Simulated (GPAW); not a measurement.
The system is PtSe2 (Sudovikovite).

```
Pt Se
1.0
     3.72400    0.00000    0.00000
    -1.86200    3.22508    0.00000
     0.00000    0.00000    5.06200
Pt Se
1 2
Direct
  0.00000 0.00000 0.00000
  0.66667 0.33333 0.75000
  0.33333 0.66667 0.25000
```

| Item | Value |
| --- | --- |
| Program | GPAW 26.7.0 |
| Task | relaxation of cell and atoms |
| Functional | PBEsol |
| Dispersion | D3 |
| Potentials or basis | PAW data sets generated in the run's folder for this functional |
| Cutoff | 600 eV |
| Basis | pw |
| k mesh | 6 × 6 × 4 |
| Occupations | fermi-dirac, width 0.05 eV |
| Spin | no spin polarisation |

At the start: pressure -0.3 GPa; volume 20.27 Å³/atom.

Task: How do energy, volume and symmetry change on relaxing?

Result: Over 11 steps the energy falls by 35.4 meV/atom and the volume is 18.82 Å³/atom (-7.1 %); space group P-3m1 (No. 164, to 0.05 Å).

The path:
```tsv
step	energy change (eV)	largest force (eV/Å)	pressure (GPa)	volume (Å³)
1	0.0000	0.4160	-0.30	60.80
2	-0.0055	0.3601	-0.68	60.76
3	-0.0413	0.1834	-3.49	59.94
4	-0.0515	0.2634	-3.41	59.38
5	-0.0788	0.3961	-0.71	56.70
6	-0.0873	0.1945	0.17	56.69
7	-0.0922	0.0184	1.21	56.44
8	-0.0958	0.0541	1.42	56.39
9	-0.1035	0.1255	1.15	56.32
10	-0.1059	0.0707	0.48	56.39
11	-0.1063	0.0158	0.07	56.46
```

Final structure:
```yaml
crystal:
  lattice:
    - [3.75259, 0.00000, 0.00000]
    - [-1.87630, 3.24984, 0.00000]
    - [0.00000, 0.00000, 4.62974]
  atoms:
    - { symbol: Pt, position: [0.00000, 0.00000, 0.00000] }
    - { symbol: Se, position: [0.66667, 0.33333, 0.72834] }
    - { symbol: Se, position: [0.33333, 0.66667, 0.27166] }
```

Caveat: the real-space grid changes only in steps as the cell moves; pairwise dispersion overbinds metals, which lowers pressure and volume.

The PBEsol+D3 cell relaxation behind this (3 atoms in its input) took 3 min of wall time on one thread of AMD EPYC 7B13 (Zen 3). The host was shared with other jobs.
